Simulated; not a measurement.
Crystal: TaAgO3.

```
Ta Ag O
1.0
     2.76405    1.59583    4.57197
    -2.76405    1.59583    4.57197
     0.00000   -3.19165    4.57197
Ta Ag O
2 2 6
Direct
  0.50000 0.50000 0.50000
  0.00000 0.00000 0.00000
  0.25080 0.25080 0.25080
  0.75080 0.75080 0.75080
  0.25870 0.68920 0.79910
  0.68920 0.79910 0.25870
  0.79910 0.25870 0.68920
  0.75870 0.29910 0.18920
  0.18920 0.75870 0.29910
  0.29910 0.18920 0.75870
```

```yaml
Program: an electronic-structure code
Task: single point
Functional: PBEsol
Potentials_or_basis: built-in PAW
Cutoff: "420 eV (not typed: the program's choice for these potentials)"
k_mesh: 6 × 6 × 6
Occupations: fermi-dirac, width 0.05 eV
Spin: no spin polarisation
```

On this cell: pressure 0.1 GPa; largest force 0.754 eV/Å; band gap on the k mesh 2.00 eV, indirect (least direct gap 2.09 eV).

The same run follows on a disturbed copy (atoms moved at random, drawn with an rms of 0.05 Å):

```
CELL_PARAMETERS angstrom
2.76405 1.59583 4.57197
-2.76405 1.59583 4.57197
0.00000 -3.19165 4.57197
ATOMIC_POSITIONS crystal
Ta 0.49091 0.51265 0.50205
Ta 0.99461 0.99692 0.99602
Ag 0.23660 0.25510 0.25860
Ag 0.75079 0.75578 0.75249
O 0.25855 0.69292 0.78936
O 0.69049 0.79251 0.26100
O 0.79564 0.24866 0.69360
O 0.75634 0.29015 0.18972
O 0.19318 0.75957 0.30243
O 0.28763 0.19975 0.75880
```

Q: What changes?

A: The energy moves by +18.3 meV/atom; pressure 1.8 GPa; largest force 2.503 eV/Å; band gap on the k mesh 1.97 eV, indirect (least direct gap 2.04 eV).

Forces on the atoms (eV/Å):
```
Ta   1.306  0.010 -2.135
Ta  -0.679  0.271  1.272
Ag   0.048  0.079  0.019
Ag  -0.068 -0.074 -0.067
O   -0.990 -1.326  1.022
O   -0.038  1.246  0.534
O    0.687 -0.202  0.074
O   -0.782 -0.271  0.122
O    0.080 -0.066 -0.627
O    0.436  0.333 -0.214
```

Stress tensor (GPa, compression positive):
```
 1.54  1.09 -0.96
 1.09  2.03 -0.16
-0.96 -0.16  1.90
```

Caveats: spin-orbit coupling is left out, which moves the levels of the heavy elements; the PAW data sets come from PBE, with cores solved anew for the run's functional, which leaves a small shift of forces and pressure.

A k mesh can miss the band edges.

Time and hardware: of two timed runs behind this (PBEsol single point; inputs of 10 atoms), the shorter needed 6.7 s of wall time and the longer 19 s, on 4 threads of Arm Neoverse V2. Launch command: `dft run input.yaml --threads 4 --pin off --max-ram 11264MiB --backend cpu --events-out ev --progress --plain --runs-dir out`. The hosts were shared, and the program was a development build.
